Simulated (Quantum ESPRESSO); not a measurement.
Ta2H:

```
CELL_PARAMETERS angstrom
2.22308 -1.49035 0.04709
2.42072 1.78551 0.05045
-0.47108 -0.03113 4.79115
ATOMIC_POSITIONS crystal
Ta 0.22669 0.23408 0.26985
Ta 0.76355 0.77223 0.73970
H 0.50976 0.49368 0.99045
```

The cell comes from a database or a generator and needn't be the stable form of this composition.

| Item | Value |
| --- | --- |
| Program | Quantum ESPRESSO 7.5 |
| Task | relaxation of the atoms |
| Functional | WC |
| Potentials or basis | JTH 2.0 PBE |
| Cutoff | 544 eV |
| Density cutoff | 3265 eV |
| k mesh | 6 × 5 × 3 |
| Occupations | gaussian, width 0.1 eV |
| Spin | no spin polarisation |

At the start: volume 12.13 Å³/atom.

Where does the relaxation end?

Over 22 steps the energy falls by 56.4 meV/atom; space group P1 (No. 1, to 0.05 Å).

Step by step:
| step | energy change (eV) | largest force (eV/Å) |
| --- | --- | --- |
| 1 | 0.0000 | 0.9250 |
| 2 | -0.0157 | 0.5979 |
| 3 | -0.0280 | 0.1258 |
| 4 | -0.0284 | 0.1359 |
| 5 | -0.0343 | 0.3172 |
| 6 | -0.0448 | 0.6738 |
| 7 | -0.0537 | 0.7652 |
| 8 | -0.0843 | 0.6614 |
| 9 | -0.1002 | 0.5152 |
| 10 | -0.1107 | 0.3987 |
| 11 | -0.1206 | 0.2919 |
| 12 | -0.1271 | 0.2593 |
| 13 | -0.1303 | 0.2338 |
| 14 | -0.1339 | 0.2426 |
| 15 | -0.1393 | 0.2876 |
| 16 | -0.1458 | 0.3326 |
| 17 | -0.1520 | 0.4434 |
| 18 | -0.1584 | 0.3951 |
| 19 | -0.1673 | 0.1819 |
| 20 | -0.1689 | 0.0754 |
| 21 | -0.1693 | 0.0335 |
| 22 | -0.1693 | 0.0199 |

Final structure:
```yaml
crystal:
  lattice:
    - [2.67683, 0.00000, 0.00000]
    - [1.01716, 2.83123, 0.00000]
    - [-0.28960, -0.23299, 4.79999]
  atoms:
    - { symbol: Ta, position: [0.18477, 0.30662, 0.27051] }
    - { symbol: Ta, position: [0.69848, 0.81932, 0.74253] }
    - { symbol: H, position: [0.61674, 0.37406, 0.98696] }
```

Caveat: the k mesh is coarse (spacing up to 0.44 Å⁻¹), so the values aren't converged; the potentials were made for another functional, which shifts forces and pressure; the cutoff is low for these files, which shifts pressure and relaxed volume.

Cost: the WC relaxation behind this (3 atoms in its input) took 5.9 min of wall time on one thread of AMD EPYC 9R14 (Zen 4). The host was shared with other jobs.
